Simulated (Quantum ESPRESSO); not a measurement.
## BaF2 under changes of volume

One of the cells (17.812 Å³/atom); the others are scaled copies at fixed shape and fractional positions:

```
Ba F
1.0
     4.45539    0.00000    0.00000
    -2.22770    3.85848    0.00000
     0.00000    0.00000    6.21667
Ba F
2 4
Cartesian
  2.2277 1.2862 4.6625
  0.0000 2.5723 1.5542
  0.0000 2.5723 4.6625
  2.2277 1.2862 1.5542
  0.0000 0.0000 0.0000
  0.0000 0.0000 3.1083
```

The cell comes from a database or a generator and needn't be the stable form of this composition.

| Property | Result |
| --- | --- |
| Program | Quantum ESPRESSO 7.5 |
| Functional | LDA |
| Potentials or basis | GBRV 1.5 LDA |
| Cutoff | 612 eV |
| Density cutoff | 4898 eV |
| k mesh | 7 × 7 × 5 |
| Occupations | fermi-dirac, width 0.05 eV |
| Spin | no spin polarisation |

```tsv
volume (Å³/atom)	energy over the lowest point (meV/atom)	pressure (GPa)	gap on the mesh (eV)
16.743	0.00	-3.5	6.04
17.099	9.07	-4.8	5.91
17.456	20.91	-6.0	5.79
17.812	?	?	?
18.168	51.64	-7.9	5.55
18.524	69.89	-8.6	5.44
18.881	89.78	-9.3	5.32
```

Task: What does the run at 17.812 Å³/atom give?

Result: Energy over the lowest point 35.22 meV/atom; pressure -7.0 GPa; gap on the mesh 5.67 eV.

Worked out: A Birch-Murnaghan fit of order 3 (a polynomial in V^(-2/3)) to the other rows has no minimum within the range. It gives 35.22 meV/atom at 17.812 Å³/atom, against the run's 35.22, and -dE/dV = -6.9 GPa, against -7.0. A straight line through the other rows of the gap, of slope -5.96 eV per unit of ln V (its deformation potential), gives 5.67 eV, against the run's 5.67.

Energies are extrapolated to zero smearing.

Caveats: spin-orbit coupling is left out, which moves the levels of the heavy elements; an odd mesh through Γ misses points on the zone boundary, where band edges often lie.

Cost: 7 timed runs behind this (LDA single point; inputs of 6 atoms) took 31 to 41 s of wall time each (median 39 s), on 2 MPI ranks of Arm Neoverse V1. Launch command: `OMP_NUM_THREADS=1 mpirun -n 2 pw.x -nk 2 -in pw.in > pw.out`. The hosts were shared with other jobs, which can slow a run.
